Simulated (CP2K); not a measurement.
# YSi2 (P6/mmm) in CP2K: single point with PW91

Aim: the single point of YSi2 with PW91.

Program: CP2K 2026.2. These are calculated values, not measurements. Logs are shortened: lines on timing, memory, paths and dates and some standing lists are left out, and cuts for length are marked.

**1. The crystal as given**

Symmetry: P6/mmm, No. 191, hexagonal system. Conventional cell: a = 3.850 Å, b = 3.850 Å, c = 4.140 Å, α = 90.00°, β = 90.00°, γ = 120.00°. Y (site symmetry 6/mmm) is surrounded by 12 Si at 3.04 Å. Si (site symmetry -6m2) is surrounded by 3 Si at 2.22 Å.

**2. Single point, PW91**

The input, ysi2_scf.inp:

```
&GLOBAL
  PROJECT ysi2_scf
  RUN_TYPE ENERGY_FORCE
  PRINT_LEVEL LOW
&END GLOBAL
&FORCE_EVAL
  METHOD QS
  STRESS_TENSOR ANALYTICAL
  &DFT
    BASIS_SET_FILE_NAME BASIS_MOLOPT_UZH
    POTENTIAL_FILE_NAME POTENTIAL_UZH
    &MGRID
      CUTOFF 675
      REL_CUTOFF 60
      NGRIDS 4
    &END MGRID
    &QS
      METHOD GPW
      EPS_DEFAULT 1.0E-9
    &END QS
    &KPOINTS
      SCHEME MONKHORST-PACK 8 8 7
      GAMMA_CENTERED T
      SYMMETRY T
      SYMMETRY_BACKEND SPGLIB
    &END KPOINTS
    &SCF
      SCF_GUESS ATOMIC
      EPS_SCF 1.0E-6
      MAX_SCF 100
      ADDED_MOS 15
      CHOLESKY OFF
      EPS_EIGVAL 1.0E-7
      &DIAGONALIZATION ON
        ALGORITHM STANDARD
      &END DIAGONALIZATION
      &MIXING ON
        METHOD BROYDEN_MIXING
        ALPHA 0.4
        BETA 1.5
        NBUFFER 8
      &END MIXING
      &SMEAR ON
        METHOD FERMI_DIRAC
        ELECTRONIC_TEMPERATURE [K] 580.226
      &END SMEAR
    &END SCF
    &XC
      &XC_FUNCTIONAL
        &GGA_X_PW91
        &END GGA_X_PW91
        &GGA_C_PW91
        &END GGA_C_PW91
      &END XC_FUNCTIONAL
    &END XC
    &PRINT
      &KPOINTS ON
      &END KPOINTS
      &MULLIKEN ON
      &END MULLIKEN
      &MO ON
        ENERGIES T
        OCCUPATION_NUMBERS T
        &EACH
          QS_SCF 0
        &END EACH
        ADD_LAST NUMERIC
      &END MO
      &E_DENSITY_CUBE ON
        STRIDE 1
      &END E_DENSITY_CUBE
      &V_HARTREE_CUBE ON
        STRIDE 1
      &END V_HARTREE_CUBE
      &ELF_CUBE ON
        STRIDE 1
      &END ELF_CUBE
    &END PRINT
  &END DFT
  &SUBSYS
    &CELL
      A 3.8500000000 0.0000000000 0.0000000000
      B -1.9250000000 3.3341978046 0.0000000000
      C 0.0000000000 0.0000000000 4.1400000000
      PERIODIC XYZ
    &END CELL
    &COORD
      SCALED
      Y   0.0000000000 0.0000000000 0.0000000000
      Si  0.6666666667 0.3333333333 0.5000000000
      Si  0.3333333333 0.6666666667 0.5000000000
    &END COORD
    &KIND Y
      BASIS_SET TZVP-MOLOPT-PBE-GTH-q11
      POTENTIAL GTH-PBE-q11
    &END KIND
    &KIND Si
      BASIS_SET TZVP-MOLOPT-PBE-GTH-q4
      POTENTIAL GTH-PBE-q4
    &END KIND
    &PRINT
      &ATOMIC_COORDINATES ON
      &END ATOMIC_COORDINATES
      &CELL ON
      &END CELL
      &SYMMETRY ON
      &END SYMMETRY
    &END PRINT
  &END SUBSYS
  &PRINT
    &FORCES ON
    &END FORCES
    &STRESS_TENSOR ON
    &END STRESS_TENSOR
  &END PRINT
&END FORCE_EVAL
```

Potentials or basis: POTENTIAL_UZH Y GTH-PBE-q11, Si GTH-PBE-q4; TZVP-MOLOPT-PBE-GTH basis.

Command:

```console
$ OMP_NUM_THREADS=1 cp2k.psmp -i ysi2_scf.inp -o ysi2_scf.out
```

ysi2_scf.out:

```text

 CP2K| version string:                                       CP2K version 2026.2
 CP2K| Input file name                                              ysi2_scf.inp

 GLOBAL| Force Environment number                                              1
 GLOBAL| Basis set file name                                    BASIS_MOLOPT_UZH
 GLOBAL| Potential file name                                       POTENTIAL_UZH
 GLOBAL| MM Potential file name                                     MM_POTENTIAL
 GLOBAL| Coordinate file name                                      __STD_INPUT__
 GLOBAL| Method name                                                        CP2K
 GLOBAL| Project name                                                   ysi2_scf
 GLOBAL| Run type                                                   ENERGY_FORCE
 GLOBAL| FFT library                                                       FFTW3
 GLOBAL| Diagonalization library                                       ScaLAPACK
 GLOBAL| Cholesky decomposition library                                ScaLAPACK
 GLOBAL| DGEMM library                                                      BLAS
 GLOBAL| Direct generalized diagonalization requested                          F
 GLOBAL| Matrix multiplication library                                 ScaLAPACK
 GLOBAL| Global print level                                                  LOW
 GLOBAL| Total number of message passing processes                             1
 GLOBAL| Number of threads for this process                                    1
 GLOBAL| CPU model name                                                  UNKNOWN

 CELL| Volume [angstrom^3]:                                            53.143779
 CELL| Vector a [angstrom]:       3.850     0.000     0.000   |a| =     3.850000
 CELL| Vector b [angstrom]:      -1.925     3.334     0.000   |b| =     3.850000
 CELL| Vector c [angstrom]:       0.000     0.000     4.140   |c| =     4.140000
 CELL| Angle (b,c), alpha [degree]:                                    90.000000
 CELL| Angle (a,c), beta  [degree]:                                    90.000000
 CELL| Angle (a,b), gamma [degree]:                                   120.000000
 CELL| Numerically orthorhombic:                                              NO
 CELL| Periodicity                                                           XYZ

 CELL_REF| Volume [angstrom^3]:                                        53.143779
 CELL_REF| Vector a [angstrom     3.850     0.000     0.000   |a| =     3.850000
 CELL_REF| Vector b [angstrom    -1.925     3.334     0.000   |b| =     3.850000
 CELL_REF| Vector c [angstrom     0.000     0.000     4.140   |c| =     4.140000
 CELL_REF| Angle (b,c), alpha [degree]:                                90.000000
 CELL_REF| Angle (a,c), beta  [degree]:                                90.000000
 CELL_REF| Angle (a,b), gamma [degree]:                               120.000000
 CELL_REF| Numerically orthorhombic:                                          NO
 CELL_REF| Periodicity                                                       XYZ

[... 9 lines left out ...]

  Total number of            - Atomic kinds:                                   2
                             - Atoms:                                          3
                             - Shell sets:                                     3
                             - Shells:                                        25
                             - Primitive Cartesian functions:                 15
                             - Cartesian basis functions:                     77
                             - Spherical basis functions:                     69

  Maximum angular momentum of- Orbital basis functions:                        3
[... 121 lines left out ...]

  *** SCF run converged in    13 steps ***

  Electronic density on regular grids:        -18.9999999994        0.0000000006
  Core density on regular grids:               18.9999999773       -0.0000000227
  Total charge density on r-space grids:       -0.0000000221
  Total charge density g-space grids:          -0.0000000221

  Overlap energy of the core charge distribution:               0.00000000016814
  Self energy of the core charge distribution:                -92.34459841989501
  Core Hamiltonian energy:                                     20.67251386848107
  Hartree energy:                                              33.23771811429361
  Exchange-correlation energy:                                 -7.69925810883009
  Electronic entropic energy:                                  -0.00050544848932
  Fermi energy:                                                 0.38007071759490

  Total energy:                                               -46.13412999430495
  Total energy (extrapolated to T->0):                        -46.13387727006029

 MO| EIGENVALUES AND OCCUPATION NUMBERS FOR K POINT 1
 MO|
 MO|  Index      Eigenvalue [a.u.]        Eigenvalue [eV]             Occupation
 MO|      1              -1.184838             -32.241087               2.000000
 MO|      2              -0.457415             -12.446890               2.000000
 MO|      3              -0.456969             -12.434756               2.000000
 MO|      4              -0.454291             -12.361875               2.000000
 MO|      5               0.011432               0.311087               2.000000
 MO|      6               0.045886               1.248628               2.000000
[... 420 lines left out ...]
 MO|     24               0.922887              25.113021               0.000000
 MO|     25               0.963487              26.217824               0.000000
 MO| Sum:                                                              18.421936
 MO| E(Fermi):            0.380071 a.u.         10.342250 eV

 [... the levels of further k-points ...]

 The electron density is written in Cube    file format to the file:

 ysi2_scf-ELECTRON_DENSITY-1_0.cube

 !-----------------------------------------------------------------------------!
                     Mulliken Population Analysis

 #  Atom  Element  Kind  Atomic population                           Net charge
       1     Y        1         10.148716                              0.851284
       2     Si       2          4.425623                             -0.425623
       3     Si       2          4.425661                             -0.425661
 # Total charge                             19.000000                 -0.000000

 !-----------------------------------------------------------------------------!

               ----- ELF is computed on the real space grid -----

 ELF is written in Cube    file format to the file:

 ysi2_scf-ELF_S1-1_0.cube

 ENERGY| Total FORCE_EVAL ( QS ) energy [hartree]            -46.134129650506040

 FORCES| Atomic forces [hartree/bohr]
 FORCES|   Atom     x               y               z               |f|
 FORCES|      1 -3.61171969E-12 -2.68913316E-08 -6.35180041E-14   2.68913319E-08
 FORCES|      2 -4.11324000E-08  8.33040834E-08 -1.95686395E-15   9.29055684E-08
 FORCES|      3  4.64395271E-08 -8.44087120E-08  1.52070931E-15   9.63403360E-08
 FORCES| Sum     5.30351541E-09 -2.79959603E-08 -6.39541587E-14
 FORCES| Total atomic force                                       2.84938777E-08

 STRESS| Analytical stress tensor [bar]
 STRESS|                        x                   y                   z
 STRESS|      x        1.54848107696E+05  -6.67813506925E-02  -6.04432986487E-10
 STRESS|      y       -6.67813506925E-02   1.54847374556E+05   1.50734636162E-09
 STRESS|      z       -6.04432986487E-10   1.50734636162E-09  -1.95008346264E+01
 STRESS| 1/3 Trace                                             1.03225327139E+05
 STRESS| Determinant                                          -4.67587559692E+11

 STRESS| Eigenvectors and eigenvalues of the analytical stress tensor [bar]
 STRESS|                        1                   2                   3
 STRESS| Eigenvalues  -1.95008346264E+01   1.54847368522E+05   1.54848113730E+05
 STRESS|      x           0.000000000000      0.089979429762      0.995943624017
 STRESS|      y          -0.000000000000      0.995943624017     -0.089979429762
 STRESS|      z           1.000000000000      0.000000000000     -0.000000000000
```

Wall time 93 s (1 thread of Arm Neoverse V2, shared host); peak memory 0.45 GiB.

What came out:

```
Free energy            : -1255.3735 eV
Pressure               : 10.3 GPa
Band gap on the k mesh : none (metal or under the smearing width)
Mulliken charges       : Y +0.85; Si -0.43 e
```

Levels at points of the mesh, in eV from the Fermi level:
| k point | band 7 | band 8 | band 9 | band 10 | band 11 | band 12 |
| --- | --- | --- | --- | --- | --- | --- |
| (0.00, 0.00, 0.00) | -3.50 | -3.20 | -2.00 | -0.03 | 1.11 | 1.11 |
| (0.00, 0.50, 0.00) | -4.26 | -3.38 | -2.74 | 0.31 | 1.23 | 2.16 |

Caveat: Mulliken charges move with the basis; the potentials were made for another functional, which shifts forces and pressure; the basis of atomic orbitals isn't converged, which shifts pressures, moduli and gaps.
